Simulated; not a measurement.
## CsPbF₃: pressure against volume

CsPbF₃, Pm-3m, a = 4.905 Å. The structure is a COD entry; whether it is the stable form wasn't checked. The program: PBE, PAW, 420 eV, Γ-centred 6×6×6 mesh on 5 atoms, Gaussian smearing 0.02 eV; no spin polarisation. Symmetry fixes shape and atoms, so the cell is only scaled; pressure is positive in compression.

| V (Å³/atom) | P (GPa) |
| --- | --- |
| 20.775 | 6.79 |
| 21.483 | 4.63 |
| 22.191 | ? |
| 22.899 | 1.30 |
| 23.608 | 0.02 |
| 24.316 | -1.06 |
| 25.024 | -1.96 |
| 25.968 | -2.95 |

Question: Take V0 = 23.608 Å³/atom, count pressures from its P0 = 0.02 GPa, fit the third-order Birch–Murnaghan form to the other rows, and predict the missing pressure.

Answer: With the Eulerian strain f = ½[(V0/V)^(2/3) − 1] and y = (P − P0)/[3f(1 + 2f)^(5/2)], the form is the line y = B0 + 1.5 B0 (B0′ − 4) f. Rows (f, y): 0.04448, 41.0; 0.03245, 40.5; 0.01027, 39.5; -0.00975, 38.8; -0.01904, 38.2; -0.03077, 37.7. Means f = 0.004607, y = 39.283; Σ(Δf)² = 0.004414, ΣΔfΔy = 0.1921; the slope is their ratio. y = 39.08 + 43.53 f GPa, so B0 = 39.1 GPa and B0′ = 4 + 2 × (43.53)/(3 × 39.08) = 4.74. At V = 22.191, f = 0.02106, y = 40.00 and P = 2.82 GPa. The run gave 2.82 GPa, the same to the digits shown.

Spin–orbit coupling is left out, which can shift energies with elements as heavy as these.

Symmetry holds off the tilts and polar distortions that many cubic perovskites undergo.

Wall time of the runs with 5 atoms in the input, where recorded: PBE single point (7 runs), 3.2 to 4.1 s each; PBE cell relaxation, 10 s. They ran on one thread of Arm Neoverse V1. Launch command: `dft run input.yaml --threads 1 --pin off --max-ram 2560MiB --backend cpu --events-out ev --progress --plain --runs-dir out`. Each time covers all that its run computed. The hosts were shared with other jobs. The program was a development build.
